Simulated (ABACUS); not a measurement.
Write the native input for ABACUS 3.10.1 that does the following.

| Property | Result |
| --- | --- |
| Task | single point |
| Functional | PBEsol |
| Potentials or basis | PseudoDojo NC SR 0.4.1 PBEsol standard |
| Cutoff | 1116 eV |
| Density cutoff | 4463 eV |
| Basis | plane waves |
| k mesh | 9 × 9 × 9 |
| Occupations | fermi-dirac, width 0.05 eV |
| Spin | no spin polarisation |
| Radial cutoff of the potentials (pseudo_rcut) | 7 bohr |
| SCF threshold on the density | 1e-08 |
| Max SCF steps | 100 |
| Eigensolver | dav |
| Mixing | broyden |
| Mixing share | 0.7 |
| Symmetry key | 1 |
| Bands | 13 |

The system is SrC2.

```
Sr C
1.0
    -2.05715    2.05715    3.38300
     2.05715   -2.05715    3.38300
     2.05715    2.05715   -3.38300
Sr C
1 2
Direct
  0.00045 0.99158 0.99842
  0.60007 0.59462 0.01643
  0.42656 0.42305 0.01858
```

The cell isn't the ideal one: atoms moved at random, drawn with an rms of 0.05 Å.

One way to write it, as run:

INPUT

```
INPUT_PARAMETERS
suffix              SrC2
calculation         scf
basis_type          pw
pseudo_dir          ./
symmetry            1
dft_functional      pbesol
ecutwfc             82
pseudo_rcut         7
nspin               1
nbands              13
ks_solver           dav
smearing_method     fd
smearing_sigma      0.00367493
scf_thr             1e-08
scf_nmax            100
mixing_type         broyden
mixing_beta         0.7
cal_force           1
cal_stress          1
kpar                4
```

STRU

```
ATOMIC_SPECIES
Sr 87.6200 Sr.upf
C 12.0110 C.upf

LATTICE_CONSTANT
1.8897261246

LATTICE_VECTORS
-2.0571500000 2.0571500000 3.3830000000
2.0571500000 -2.0571500000 3.3830000000
2.0571500000 2.0571500000 -3.3830000000

ATOMIC_POSITIONS
Direct

Sr
0.0
1
0.0004460000 -0.0084180000 -0.0015780000 1 1 1

C
0.0
2
0.6000670000 0.5946160000 0.0164340000 1 1 1
0.4265580000 0.4230490000 0.0185810000 1 1 1
```

KPT

```
K_POINTS
0
Gamma
9 9 9 0 0 0
```

Potentials or basis: PseudoDojo NC SR 0.4.1 PBEsol standard, plane waves.

Launch:

```sh
$ OMP_NUM_THREADS=1 mpirun -np 4 abacus > log
```

Results of the run:

```yaml
Pressure: 7.1 GPa
Largest_force: 8.849 eV/Å
Band_gap_on_the_k_mesh: 1.90 eV, indirect (least direct gap 2.66 eV)
```

Caveat: an odd mesh through Γ misses points on the zone boundary, where band edges often lie.

Run time: 78 s on 4 MPI ranks on Intel(R) Xeon(R) 6975P-C (Granite Rapids) (shared host), peak memory 0.8 GiB a rank.
